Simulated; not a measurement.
# Compressing CdTe: a fit and a missing row

CdTe, F-43m, a = 6.556 Å. The program: r2SCAN, PAW, 500 eV, Γ-centred 8×8×8 mesh on 2 atoms, Gaussian smearing 0.02 eV; no spin polarisation. Symmetry fixes shape and atoms, so the cell is only scaled; pressure is positive in compression.

```
V (Å³/atom) P (GPa)
     33.107        ?
     34.163     1.36
     35.220     0.03
     36.276    -1.08
     37.333    -2.03
```

Q: Take V0 = 35.220 Å³/atom, count pressures from its P0 = 0.03 GPa, fit the third-order Birch–Murnaghan form to the other rows, and predict the missing pressure.

A: With the Eulerian strain f = ½[(V0/V)^(2/3) − 1] and y = (P − P0)/[3f(1 + 2f)^(5/2)], the form is the line y = B0 + 1.5 B0 (B0′ − 4) f. Rows (f, y): 0.01026, 41.1; -0.00975, 39.9; -0.01905, 39.7. Means f = -0.006180, y = 40.233; Σ(Δf)² = 0.0004487, ΣΔfΔy = 0.02230; the slope is their ratio. y = 40.54 + 49.71 f GPa, so B0 = 40.5 GPa and B0′ = 4 + 2 × (49.71)/(3 × 40.54) = 4.82. At V = 33.107, f = 0.02105, y = 41.59 and P = 2.94 GPa. The run gave 2.93 GPa, so the fit is 0.01 GPa too high, a small miss on the scale of the series. The form still works here, 33 % of the fitted range beyond its end.

Wall time of the runs with 2 atoms in the input, where recorded: r2SCAN single point (7 runs), 8.4 to 12 s each; r2SCAN cell relaxation, 71 s. They ran on one thread of Arm Neoverse V1 or Intel Xeon Platinum 8488C (Sapphire Rapids). This isn't a like-for-like benchmark. The hosts were shared with other jobs. The program was a development build.
